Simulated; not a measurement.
Input and command of a plane-wave DFT calculation:

```yaml
crystal:
  lattice:
    - [-5.189705928, 0.0, -5.5320303147]
    - [-5.1974839524, 0.0, 5.5322870759]
    - [5.1935949402, 6.3908402029, -0.0001283806]
  atoms:
    - { symbol: V, position: [0.2873128126, 0.9551679484, 0.25], spin: 2.0 }
    - { symbol: Al, position: [0.5423213544, 0.2097199817, 0.7519850448] }
    - { symbol: Al, position: [0.7919154999, 0.4586653594, 0.25] }
    - { symbol: Al, position: [0.0403363096, 0.7077349369, 0.7480149552] }
    - { symbol: Ga, position: [0.2079570204, 0.5403508095, 0.25] }
    - { symbol: Ga, position: [0.4579535622, 0.7936021978, 0.7501523767] }
    - { symbol: Ga, position: [0.7094343363, 0.0435203711, 0.25] }
    - { symbol: Ga, position: [0.9578011854, 0.2934498211, 0.7498476233] }
    - { symbol: Ga, position: [0.832057523, 0.6645570773, -0.0019818744] }
    - { symbol: Ga, position: [0.0840393975, 0.9165389517, 0.5019818744] }
    - { symbol: Ga, position: [0.3352501975, 0.1665785462, -0.0005979188] }
    - { symbol: Ga, position: [0.5858481163, 0.417176465, 0.5005979188] }
    - { symbol: Ga, position: [0.9150043679, 0.0837612309, -0.0020843383] }
    - { symbol: Ga, position: [0.1670887062, 0.3358455692, 0.5020843383] }
    - { symbol: Ga, position: [0.4179470103, 0.5816743993, -0.0013021061] }
    - { symbol: Ga, position: [0.6692491164, 0.8329765054, 0.5013021061] }
    - { symbol: "N", position: [0.3986823905, 0.7280650327, 0.25] }
    - { symbol: "N", position: [0.6432355312, 0.9859216161, 0.7486010189] }
    - { symbol: "N", position: [0.8965576779, 0.2367704968, 0.25] }
    - { symbol: "N", position: [0.1446345123, 0.4873205973, 0.7513989811] }
    - { symbol: "N", position: [0.0182285091, 0.8504425659, -0.0098380645] }
    - { symbol: "N", position: [0.2780665735, 0.1102806304, 0.5098380645] }
    - { symbol: "N", position: [0.5307714277, 0.3546332032, 0.0007539549] }
    - { symbol: "N", position: [0.7800174728, 0.6038792484, 0.4992460451] }
    - { symbol: "N", position: [0.1063718762, 0.2720751319, -0.0012158788] }
    - { symbol: "N", position: [0.357587755, 0.5232910108, 0.5012158788] }
    - { symbol: "N", position: [0.6061638785, 0.7732160663, -0.0001317743] }
    - { symbol: "N", position: [0.8562956528, 0.0233478406, 0.5001317743] }
    - { symbol: "N", position: [0.9766373782, 0.6438041419, 0.25] }
    - { symbol: "N", position: [0.2254276418, 0.8921793939, 0.7506647136] }
    - { symbol: "N", position: [0.4798402577, 0.1467401522, 0.25] }
    - { symbol: "N", position: [0.7247629283, 0.3915146803, 0.7493352864] }
  host:
    lattice:
      - [5.1935949402, 0.0, -0.0001283806]
      - [0.0, 3.1954201014, 0.0]
      - [-0.0038890122, 0.0, 5.5321586953]
    atoms:
      - { symbol: Al, position: [0.0005224614, 0.5, 0.6673119596] }
      - { symbol: Ga, position: [0.4991303626, 0.5, 0.3351907156] }
      - { symbol: Ga, position: [0.4991927328, 0.0, 0.8312983425] }
      - { symbol: Ga, position: [0.9998066575, 0.0, 0.1662298079] }
      - { symbol: "N", position: [0.1193080174, 0.5, 0.3411965517] }
      - { symbol: "N", position: [0.1169919226, 0.0, 0.8253068741] }
      - { symbol: "N", position: [0.6201889506, 0.0, 0.1661594755] }
      - { symbol: "N", position: [0.632458905, 0.5, 0.6673072731] }
total_charge: 1
basis:
  ecutwfc: 420
  xc_grid: 2
kpoints:
  mp_grid: { grid: [2, 2, 2], shift: [0.5, 0.5, 0.5] }
hamiltonian:
  xc: pbe
scf:
  occupations: { method: gaussian, width: 0.01 }
output:
  forces: true
  stress: false
  eigenvalues: true
  populations: true
  charged_corrections:
    defect_position: [0.29108279, 0.95839475, 0.25]
    epsilon: [[11.0354, 0.0, -0.0101], [0.0, 9.861, 0.0], [-0.0101, 0.0, 9.8862]]
  write_density: true
  write_potential: true
  elf: true
  volumetric_format: npy
magnetization:
  spin_polarized: true
relax:
  adjacent_minimum: "off"
  f_tol: 0.025
  max_steps: 45
```

```bash
dft run input.yaml --threads 4 --pin off --max-ram 10240MiB --backend cpu --events-out ev --progress --plain --runs-dir out
```

Processor: Arm Neoverse V2, 4 threads, on a host shared with other jobs.

Problem. How long does it run, and how much memory does it take?

Solution. About 120 s on 4 threads of Arm Neoverse V2 (shared host), peak memory 1.5 GiB. It solves 162 bands at 3 k points (the mesh reduced by symmetry) with about 7191 plane waves, in 53 SCF iterations over 5 ionic steps.
